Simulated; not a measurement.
# CaIrSi3 (CaSi3Ir-type): other levels of theory at one geometry

An exercise on one series of results from a longer session: the logs are not shown, and one member is left open.

Computed with an electronic-structure code (DFT at several levels, plane waves, PAW, unless a step's input says otherwise).

## The system as given

Symmetry: I4mm, No. 107, tetragonal system. The conventional cell has a = 4.216 Å, b = 4.216 Å, c = 9.902 Å, α = 90.00°, β = 90.00°, γ = 90.00°. Around Ca (site symmetry 4mm) lie 12 Si at 3.12 to 3.32 Å and 5 Ir at 3.32 to 3.49 Å. Around Ir (site symmetry 4mm) lie 5 Si at 2.36 to 2.38 Å. Around Si (site symmetry 4mm) lie 1 Ir at 2.36 Å and 4 Si at 2.58 Å and 4 Ca at 3.12 Å. Si (site symmetry 2mm) has 2 Ir at 2.38 Å and 2 Si at 2.58 Å and 4 Ca at 3.18 to 3.32 Å in its first shell of neighbours.

Structure file:

```cif
data_structure
_symmetry_space_group_name_H-M 'I4mm'
_symmetry_Int_Tables_number 107
_cell_length_a 4.2159
_cell_length_b 4.2159
_cell_length_c 9.9018
_cell_angle_alpha 90.000
_cell_angle_beta 90.000
_cell_angle_gamma 90.000
_cell_volume 175.99
loop_
_atom_site_label
_atom_site_type_symbol
_atom_site_symmetry_multiplicity
_atom_site_Wyckoff_symbol
_atom_site_fract_x
_atom_site_fract_y
_atom_site_fract_z
_atom_site_occupancy
Ca1 Ca 2 a 0.00000 0.00000 0.00001 1
Ir1 Ir 2 a 0.50000 0.50000 0.14709 1
Si1 Si 2 a 0.00000 0.00000 0.40861 1
Si2 Si 4 b 0.50000 0.00000 0.25921 1
```

This cell comes from an earlier session at PBE: 17.599 Å³/atom at 0.00 GPa, on a 10×10×10 mesh, a metal on this mesh.

Levels to run: PBE+SOC; r²SCAN; PBEsol; LDA. Hardware: 4 threads of Arm Neoverse V2, shared host.

The first run:

Contents of input.yaml:

```yaml
crystal:
  lattice:
    - [-2.1079256071, 2.1079256071, 4.9509036075]
    - [2.1079256071, -2.1079256071, 4.9509036075]
    - [2.1079256071, 2.1079256071, -4.9509036075]
  atoms:
    - { symbol: Ca, position: [1.0000054876, 1.0000054876, 0.0] }
    - { symbol: Ir, position: [0.6470944398, 0.6470944398, 0.0] }
    - { symbol: Si, position: [0.4086129594, 0.4086129594, 0.0] }
    - { symbol: Si, position: [0.2592085616, 0.7592085616, 0.5] }
    - { symbol: Si, position: [0.7592085616, 0.2592085616, 0.5] }
basis:
  ecutwfc: 420
  ecutrho_ratio: 4
kpoints:
  mp_grid: { grid: [10, 10, 10] }
hamiltonian:
  xc: pbe
scf:
  occupations: { method: gaussian, width: 0.05 }
output:
  forces: true
  stress: true
  eigenvalues: true
  populations: true
  dos: { projected: true, de: 0.02 }
  write_density: true
  write_potential: true
  elf: true
  volumetric_format: npy
magnetization:
  noncollinear: true
  spin_orbit: true
```

On the command line:

```bash
> dft run input.yaml --threads 4 --pin off --max-ram 7168MiB --backend cpu --events-out ev --progress --plain --runs-dir out
```

Steps of the session up to this table: PBE+SOC; r²SCAN; PBEsol; LDA.

One of the session's tables, all rows but one given; the rest of the session is left out.

| level | pressure (GPa) |
| --- | --- |
| PBE | 0.0 |
| LDA | -6.0 |
| PBEsol | -3.4 |
| PBE+SOC | -0.1 |
| r²SCAN | ? |

Estimate the missing values for r²SCAN.

As computed: pressure (GPa): -2.1. In the column «pressure (GPa)» it lies between PBEsol (-3.4) and PBE+SOC (-0.1).

The pressure runs from -6.0 GPa (LDA) to 0.0 GPa (PBE); a negative pressure means that level wants a smaller cell, a positive one a larger cell. Total energies of different levels have different zeros and can't be compared.

Wall time of the runs with 5 atoms in the input: PBEsol single point, 7.3 s; r2SCAN single point, 13 s; PBE single point, 47 s; PBE single point with spin-orbit coupling, 48 s. They ran on 4 threads of Arm Neoverse V2. Each time covers all that its run computed. The machines were shared, and the program was a development build.
